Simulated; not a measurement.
YbO under changes of volume

One of the cells (14.349 Å³/atom); the others are scaled copies at fixed shape and fractional positions:

```
CELL_PARAMETERS angstrom
0.00000 2.43000 2.43000
2.43000 0.00000 2.43000
2.43000 2.43000 0.00000
ATOMIC_POSITIONS crystal
Yb 0.00000 0.00000 0.00000
O 0.50000 0.50000 0.50000
```

| Quantity | Value |
| --- | --- |
| Program | unnamed code |
| Functional | PBE |
| Potentials or basis | built-in PAW |
| Cutoff | 420 eV (not typed: the program's choice for these potentials) |
| k mesh | 9 × 9 × 9 |
| Occupations | fermi-dirac, width 0.05 eV |
| Spin | collinear spin, ferromagnetic start |
| Starting moments | [1.0, 0.0] μB |

```tsv
volume (Å³/atom)	energy over the lowest point (meV/atom)	pressure (GPa)
13.488	6.26	4.4
13.775	0.90	1.7
14.062	0.00	-0.7
14.349	3.17	-2.8
14.636	?	?
14.923	19.82	-6.0
15.210	32.09	-7.3
```

Question: What does the run at 14.636 Å³/atom give?

Answer: Energy over the lowest point 10.00 meV/atom; pressure -4.5 GPa.

Worked out: A Birch-Murnaghan fit of order 3 (a polynomial in V^(-2/3)) to the other rows has its minimum at 13.97 Å³/atom with B0 = V·E''(V) = 115 GPa and B' = 5.9. It gives 9.98 meV/atom at 14.636 Å³/atom, against the run's 10.00, and -dE/dV = -4.6 GPa, against -4.5.

Energies are extrapolated to zero smearing.

Caveats: without U or exact exchange the f levels are misplaced, which can shift volumes; the starting moments weren't kept.

Time and hardware: 7 timed runs behind this (PBE single point; inputs of 2 atoms) took 1.7 to 2.3 s of wall time each (median 1.8 s), on 2 threads of Arm Neoverse V2. Launch command: `dft run input.yaml --threads 2 --pin off --max-ram 5120MiB --backend cpu --events-out ev --progress --plain --runs-dir out`. The hosts were shared, so the times are rough. The program was a development build.
